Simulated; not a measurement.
The system is AlRh.

```
Rh Al
1.0
     2.97732    0.00000    0.00000
     0.00000    2.97732    0.00000
     0.00000    0.00000    2.97732
Rh Al
1 1
Direct
  0.50000 0.50000 0.50000
  0.00000 0.00000 0.00000
```

The cell comes from a database or a generator and needn't be the stable form of this composition.

- Program: an electronic-structure code
- Task: relaxation of cell and atoms
- Functional: PBEsol
- Dispersion: D3(BJ)
- Potentials or basis: built-in PAW
- Cutoff: 420 eV (not typed: the program's choice for these potentials)
- k mesh: 9 × 9 × 9
- Occupations: fermi-dirac, width 0.05 eV
- Spin: no spin polarisation

At the start: volume 13.20 Å³/atom.

**Question.** How do energy, volume and symmetry change on relaxing?

**Answer.** It ends after 5 steps and the volume is 12.74 Å³/atom (-3.4 %); space group Pm-3m (No. 221, to 0.05 Å).

Step by step:
```
step  energy change (eV)  largest force (eV/Å)  volume (Å³)
   1              0.0000                0.0000        26.39
   2             -0.0214                0.0000        25.32
   3             -0.0221                0.0000        25.50
   4             -0.0221                0.0000        25.49
   5             -0.0217                0.0000        25.49
```

Final structure:
```yaml
crystal:
  lattice:
    - [2.94281, 0.00000, 0.00000]
    - [0.00000, 2.94281, 0.00000]
    - [0.00000, 0.00000, 2.94281]
  atoms:
    - { symbol: Rh, position: [0.50000, 0.50000, 0.50000] }
    - { symbol: Al, position: [0.00000, 0.00000, 0.00000] }
```

Caveat: the plane-wave basis is chosen anew once the cell has moved, so the energies of steps on either side of that aren't comparable; pairwise dispersion overbinds metals, which lowers pressure and volume; the PAW data sets come from PBE, with cores solved anew for the run's functional, which leaves a small shift of forces and pressure.

The PBEsol+D3(BJ) cell relaxation behind this (2 atoms in its input) took 3.2 s on 2 threads of Arm Neoverse V1, with a peak memory of 0.28 GiB. The command was `dft run input.yaml --threads 2 --pin off --max-ram 5632MiB --backend cpu --events-out ev --progress --plain --runs-dir out`. The host was shared with other jobs. The program was a development build.
